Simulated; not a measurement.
The system is Fe3Si.

```xyz
4
Lattice="2.8356 0.0000 0.0000 0.0000 2.8356 0.0000 0.0000 0.0000 5.5070" Properties=species:S:1:pos:R:3 pbc="T T T"
Fe    1.4178    1.4178    1.3340
Fe    0.0000    0.0000    2.7535
Fe    1.4178    1.4178    4.1730
Si    0.0000    0.0000    0.0000
```

Measurements of this composition are mostly on another form, of space group No. 225.

```yaml
Program: an electronic-structure code
Task: single point
Functional: PBEsol
Potentials_or_basis: all-electron LAPW, scalar-relativistic
Cutoff: 315 eV (chosen from the basis error)
Basis_error_allowed: 0.001 eV/atom
k_mesh: 9 × 9 × 5
Occupations: fermi-dirac, width 0.05 eV
Spin: collinear spin, ferromagnetic start
Starting_moments: "[3.0, 3.0, 3.0, 0.0] μB"
```

On this cell: pressure -8.9 GPa; largest force 0.086 eV/Å; net moment 4.98 μB per cell; site moments Fe +1.25, +2.66; Si -0.07 μB; band gap on the k mesh none (metal or under the smearing width).

The same run follows on a disturbed copy (atoms moved at random, drawn with an rms of 0.05 Å):

```
CELL_PARAMETERS angstrom
2.83564 0.00000 0.00000
0.00000 2.83564 0.00000
0.00000 0.00000 5.50704
ATOMIC_POSITIONS crystal
Fe 0.48057 0.49267 0.23411
Fe 0.99707 0.98996 0.49506
Fe 0.48448 0.51316 0.76267
Si 0.00211 0.00611 0.00360
```

Q: What changes?

A: The energy (extrapolated to zero smearing) moves by +16.5 meV/atom; pressure -7.6 GPa; largest force 0.889 eV/Å; net moment 5.03 μB per cell; site moments Fe +1.23, +2.70, +1.28; Si -0.06 μB; band gap on the k mesh none (metal or under the smearing width).

Forces in eV/Å, atoms in the order of the input:
```
Fe   0.455  0.168  0.745
Fe  -0.261  0.230  0.274
Fe   0.307 -0.283 -0.641
Si  -0.501 -0.115 -0.379
```

Stress tensor (GPa, compression positive):
```
-7.57  0.07  0.08
 0.07 -7.42 -0.01
 0.08 -0.01 -7.75
```

Time and hardware: of two timed runs behind this (PBEsol single point; inputs of 4 atoms), the shorter took 21 s of wall time and the longer 2.8 min, on 4 threads of Arm Neoverse V2. Launch command: `dft run input.yaml --threads 4 --pin off --max-ram 12288MiB --backend cpu --events-out ev --progress --plain --runs-dir out`. The hosts were shared, so the times are rough. The program was a development build.
